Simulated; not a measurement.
VH2: what changed settings do

All trials start from this input:

```yaml
crystal:
  lattice:
    - [0.0, 2.1355, 2.1355]
    - [2.1355, 0.0, 2.1355]
    - [2.1355, 2.1355, 0.0]
  atoms:
    - { symbol: V, position: [0.0, 0.0, 0.0], spin: 2.0 }
    - { symbol: H, position: [0.25, 0.25, 0.25] }
    - { symbol: H, position: [0.75, 0.75, 0.75] }
basis:
  ecutwfc: 420
kpoints:
  mp_grid: { grid: [6, 6, 6] }
hamiltonian:
  xc: pbe
scf:
  occupations: { method: gaussian, width: 0.1 }
  lower_state_search: "off"
output:
  forces: true
  stress: true
  eigenvalues: true
  populations: true
magnetization:
  spin_polarized: true
```

Command:

```bash
dft run input.yaml --threads 1 --pin off --max-ram 1331MiB --backend cpu --events-out ev --progress --plain --runs-dir out
```

The run converges in 20 SCF iterations on 16 irreducible k-points: pressure -7.21 GPa, no gap, cell moment 0.00 μB. It warns that the starting moments were lost.

These settings were drawn at random to show what each does; none of the numbers is a converged property of the crystal. Each trial's input is given as a difference from the reference's; energies are extrapolated to zero smearing where there is one, and pressure is positive in compression.

Question: Trial 1 (atom left out):

```diff
 crystal:
   atoms:
-    - { symbol: V, position: [0.0, 0.0, 0.0], spin: 2.0 }
-    - { symbol: H, position: [0.25, 0.25, 0.25] }
+    - { symbol: V, position: [0.0, 0.0, 0.0] }
 basis:
-  ecutwfc: 420
+  ecutwfc: 610
 kpoints:
-  mp_grid: { grid: [6, 6, 6] }
+  mp_grid: { grid: [2, 2, 2] }
 hamiltonian:
-  xc: pbe
+  xc: lda
+  dispersion: d4
 scf:
-  lower_state_search: "off"
+  lower_state_search: standard
+  eigensolver: { kind: davidson }
+  max_iter: 50
 output:
-  populations: true
-magnetization:
-  spin_polarized: true
```

What does the program give?

Answer: The run converges in 6 SCF iterations on 3 irreducible k-points: pressure -22.94 GPa, no gap. It warns that the dispersion damping is borrowed from another functional.

Question: Trial 2:

```diff
 crystal:
   atoms:
-    - { symbol: V, position: [0.0, 0.0, 0.0], spin: 2.0 }
+    - { symbol: V, position: [0.0, 0.0, 0.0] }
 kpoints:
-  mp_grid: { grid: [6, 6, 6] }
+  mp_grid: { grid: [2, 2, 2] }
 hamiltonian:
-  xc: pbe
+  xc: pbesol
 scf:
-  lower_state_search: "off"
 output:
-  populations: true
-magnetization:
-  spin_polarized: true
```

How does this run end?

Answer: The run converges in 6 SCF iterations on 3 irreducible k-points: pressure -8.40 GPa, no gap.

Question: Trial 3:

```diff
 crystal:
   atoms:
-    - { symbol: V, position: [0.0, 0.0, 0.0], spin: 2.0 }
+    - { symbol: V, position: [0.0, 0.0, 0.0] }
 basis:
-  ecutwfc: 420
+  ecutwfc: 260
 scf:
-  lower_state_search: "off"
+  mixing: { ndim: 3, preconditioner: local_kerker }
+  initial_density: { chi_scale: 0, normalization: atom }
+  max_iter: 61
 output:
-  populations: true
-magnetization:
-  spin_polarized: true
```

How does this run end?

Answer: The run converges in 7 SCF iterations on 16 irreducible k-points: energy 354 meV per atom above the reference, pressure -13.93 GPa, no gap. It warns that the cutoff lies under the recommended one, 420 eV for these potentials.

Question: Trial 4:

```diff
 crystal:
   atoms:
-    - { symbol: V, position: [0.0, 0.0, 0.0], spin: 2.0 }
+    - { symbol: V, position: [0.0, 0.0, 0.0] }
 basis:
-  ecutwfc: 420
+  ecutwfc: 150
 hamiltonian:
-  xc: pbe
+  xc: blyp
 scf:
-  lower_state_search: "off"
+  n_extra_bands: 3
+  max_iter: 79
 output:
-  populations: true
+relax:
+  adjacent_minimum: "off"
+  max_steps: 0
+  f_tol: 0.001
+  cell: {}
-magnetization:
-  spin_polarized: true
```

How does this run end?

Answer: The program refuses the input:

```text
Error: invalid value for `relax.max_steps`: must be ≥ 1; got 0
```

Next try, with these keys changed back:

```diff
-relax:
-  adjacent_minimum: "off"
-  max_steps: 0
-  f_tol: 0.001
-  cell: {}
```

The run converges in 9 SCF iterations on 16 irreducible k-points: pressure 28.35 GPa (unreliable at so low a cutoff), no gap. It warns that the cutoff lies under the recommended one, 420 eV for these potentials.

Question: Trial 5:

```diff
 crystal:
   atoms:
-    - { symbol: V, position: [0.0, 0.0, 0.0], spin: 2.0 }
+    - { symbol: V, position: [0.0, 0.0, 0.0] }
 basis:
-  ecutwfc: 420
+  ecutwfc: 430
 hamiltonian:
+  hubbard: { sites: [{ species: V, l: d, u: 5.9, j: 0.48 }] }
 scf:
-  lower_state_search: "off"
+  n_extra_bands: 3
 output:
-  populations: true
-magnetization:
-  spin_polarized: true
```

What does the program give?

Answer: The run converges in 36 SCF iterations on 16 irreducible k-points: pressure 11.33 GPa, no gap. It warns that the count of filled bands differs between k-points. Under a U the state reached may not be the lowest.

Question: Trial 6:

```diff
 crystal:
   atoms:
-    - { symbol: V, position: [0.0, 0.0, 0.0], spin: 2.0 }
+    - { symbol: V, position: [0.0, 0.0, 0.0] }
 basis:
-  ecutwfc: 420
+  ecutwfc: 40
 hamiltonian:
-  xc: pbe
+  xc: rpbe
 scf:
-  occupations: { method: gaussian, width: 0.1 }
-  lower_state_search: "off"
+  occupations: { method: tetrahedron_uncorrected }
+  mixing: { preconditioner: ldos }
+  max_iter: 20
 output:
-  populations: true
-magnetization:
-  spin_polarized: true
```

What does the program give?

Answer: The program refuses the input:

```text
Error: inconsistent input (scf.mixing.preconditioner, scf.occupations.method): ldos needs the smeared local DOS at the Fermi level to build its model. With no smearing kernel (method: fixed, a smearing width below the step floor, tetrahedron integration, or explicit occupations) the LDOS field is never tabulated …
```

Next try, with these keys changed back:

```diff
 scf:
-  mixing: { preconditioner: ldos }
```

The program refuses the input:

```text
Error: inconsistent input (basis.ecutwfc, kpoints): the smallest per-k basis holds n_pw = 6 plane waves (k-point 12, counted from 0 among those solved) but the deck needs at least 9 band(s) per channel, and no run solves more bands than the smallest per-k basis has plane waves …
```

Next try, with these keys changed back:

```diff
 basis:
-  ecutwfc: 40
+  ecutwfc: 420
```

The run converges in 6 SCF iterations on 16 irreducible k-points: pressure -3.18 GPa, no gap. It warns that the printed bands weren't solved further after the SCF.

Question: Trial 7:

```diff
 crystal:
   atoms:
-    - { symbol: V, position: [0.0, 0.0, 0.0], spin: 2.0 }
+    - { symbol: V, position: [0.0, 0.0, 0.0] }
 hamiltonian:
-  xc: pbe
+  xc: blyp
 scf:
-  occupations: { method: gaussian, width: 0.1 }
-  lower_state_search: "off"
+  occupations: { method: methfessel_paxton, width: 0.0064 }
+  convergence: { dr2_threshold: "1e-3 eV" }
 output:
-  populations: true
-magnetization:
-  spin_polarized: true
```

What does the program give?

Answer: The run converges in 4 SCF iterations on 16 irreducible k-points: pressure -0.98 GPa, no gap. It warns that the SCF threshold is loose for the forces; that the SCF threshold is loose for the stress.

Question: Trial 8 (volume scaled):

```diff
 crystal:
   lattice:
-    - [0.0, 2.1355, 2.1355]
-    - [2.1355, 0.0, 2.1355]
-    - [2.1355, 2.1355, 0.0]
+    - [0.0, 2.0701685258, 2.0701685258]
+    - [2.0701685258, 0.0, 2.0701685258]
+    - [2.0701685258, 2.0701685258, 0.0]
   atoms:
-    - { symbol: V, position: [0.0, 0.0, 0.0], spin: 2.0 }
+    - { symbol: V, position: [0.0, 0.0, 0.0] }
 hamiltonian:
+  hubbard:
+    sites: [{ species: V, l: d, u: 6.4, j: 0.43 }]
+    projectors: atomic
 scf:
-  lower_state_search: "off"
 output:
-  populations: true
-magnetization:
-  spin_polarized: true
```

What does the program give?

Answer: The run converges in 9 SCF iterations on 16 irreducible k-points: pressure 9.42 GPa, no gap. It warns that the count of filled bands differs between k-points.

Question: Trial 9:

```diff
 crystal:
   lattice:
-    - [0.0, 2.1355, 2.1355]
-    - [2.1355, 0.0, 2.1355]
-    - [2.1355, 2.1355, 0.0]
+    - [0.0, 2.2880628314, 2.2880628314]
+    - [2.2880628314, 0.0, 2.2880628314]
+    - [2.2880628314, 2.2880628314, 0.0]
   atoms:
-    - { symbol: V, position: [0.0, 0.0, 0.0], spin: 2.0 }
+    - { symbol: V, position: [0.0, 0.0, 0.0] }
+  symmetry: { tolerance: 0.001 }
 basis:
-  ecutwfc: 420
+  ecutwfc: high
 scf:
-  lower_state_search: "off"
+  max_iter: 79
 output:
-  populations: true
-magnetization:
-  spin_polarized: true
```

What does the program give?

Answer: The program refuses the input:

```text
Error: YAML parse error: error: line 12 column 12: expected `<number> [<unit>]`, got `high`
```

Next try, with these keys changed back:

```diff
 basis:
-  ecutwfc: high
+  ecutwfc: 420
```

The run converges in 6 SCF iterations on 16 irreducible k-points: energy 176 meV per atom above the reference, pressure -26.61 GPa, no gap.

Question: Trial 10:

```diff
 crystal:
   atoms:
-    - { symbol: V, position: [0.0, 0.0, 0.0], spin: 2.0 }
+    - { symbol: V, position: [0.0, 0.0, 0.0] }
 basis:
-  ecutwfc: 420
+  ecutwfc: "20 Ha"
+  ecutrho_ratio: 4
 kpoints:
-  mp_grid: { grid: [6, 6, 6] }
+  mp_grid: { grid: [2, 2, 2] }
 scf:
-  lower_state_search: "off"
+  mixing: { ndim: 6, preconditioner: kerker }
+  initial_density: { chi_scale: 0, normalization: atom }
+  max_iter: 80
+  convergence: { dr2_threshold: "1e-9 eV" }
 output:
-  populations: true
-magnetization:
-  spin_polarized: true
```

What happens?

Answer: The run converges in 9 SCF iterations on 3 irreducible k-points: energy 19.1 meV per atom below the reference, pressure -3.19 GPa, no gap. It warns that the SCF threshold is loose for the stress.